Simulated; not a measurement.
## AgAu: opening a crack plane

AgAu, P-6m2, a = 2.904 Å, c = 4.770 Å. The structure is a Materials Project entry; whether it is the stable form wasn't checked. The program: r2SCAN, PAW, 500 eV, Γ-centred 23×23×6 mesh on 4 atoms, Gaussian smearing 0.15 eV; no spin polarisation. One cut on (001) per cell of 4 atoms is opened rigidly by x, between planes of Au and Ag that stand 2.38 Å apart; y is the energy per area (7.306 Å², 1 eV/Å² = 16.02 J/m²).

| x (Å) | y (J/m²) |
| --- | --- |
| 0.00 | 0.000 |
| 0.50 | 0.455 |
| 1.00 | ? |
| 2.00 | 1.633 |
| 3.00 | 1.802 |
| 6.00 | 1.851 |

Question: Fit the universal binding curve y = W[1 − (1 + x/l) e^(−x/l)] to the other rows, give the peak stress, and predict the missing value.

Answer: Least squares gives W = 1.85 J/m² and l = 0.532 Å. The stress dy/dx peaks at x = l with W/(e l) = 12.8 GPa, for rigid faces. The last row already stands above W and still climbs, so W understates the work of separation. At x = 1.00: x/l = 1.880, y = 1.037 J/m². The run gave 1.031 J/m², so the fit is 0.006 J/m² too high, within the rms miss on the fitted rows (0.007 J/m²).

Spin–orbit coupling is left out, which can shift energies with elements as heavy as these.

Cost: 6 runs of about 20 core-minutes in all, on Arm Neoverse V2 (shared hosts).